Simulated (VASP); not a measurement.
# BaO: single point with PBE

Crystal: BaO.

```xyz
4
Lattice="3.5892 0.0000 0.0000 -1.7946 3.1083 0.0000 0.0000 0.0000 6.3776" Properties=species:S:1:pos:R:3 pbc="T T T"
Ba    0.0000    2.0722    1.5944
Ba    1.7946    1.0361    4.7832
O     0.0000    0.0000    0.0000
O     0.0000    0.0000    3.1888
```

The cell comes from a database or a generator and needn't be the stable form of this composition.

The cell isn't the ideal one: Sr replaced by Ba, lengths x 1.046, strained and moved within the space group.

- Program: VASP 6.6.1
- Task: single point
- Functional: PBE
- Potentials or basis: VASP PAW PBE potentials, release 64 (Ba_sv, O)
- Cutoff: 520 eV
- k mesh: 6 × 6 × 4
- Occupations: gaussian, width 0.1 eV
- Spin: no spin polarisation

```yaml
Pressure: 18.7 GPa
Band_gap_on_the_k_mesh: 2.25 eV, indirect (least direct gap 2.28 eV)
```

Stress tensor (GPa, compression positive):
```
19.04  0.00  0.00
 0.00 19.04  0.00
 0.00  0.00 17.99
```

Levels at points of the mesh, in eV from the valence-band top:
```csv
k point,band 13,band 14,band 15,band 16,band 17,band 18,band 19,band 20
"(0.00, 0.00, 0.00)",-1.34,-1.26,-1.26,-0.13,3.87,4.13,4.17,5.33
"(0.50, 0.00, 0.00)",-1.66,-0.74,-0.30,-0.02,2.25,5.17,5.54,7.70
"(0.00, 0.00, 0.50)",-1.35,-1.35,-1.35,-1.35,4.29,4.29,6.45,6.45
"(0.50, 0.00, 0.50)",-1.25,-1.25,-1.14,-1.14,3.93,3.93,6.04,6.04
```

It took 43 s on 1 thread of AMD EPYC 7R43 64-Core Processor (Zen 3), on a shared host, peak memory 0.15 GiB.

Caveat: so large a pressure means that the cell lies far from this level's equilibrium, or that cutoff or potentials fall short; spin-orbit coupling is left out, which moves the levels of the heavy elements. A k mesh can miss the band edges.
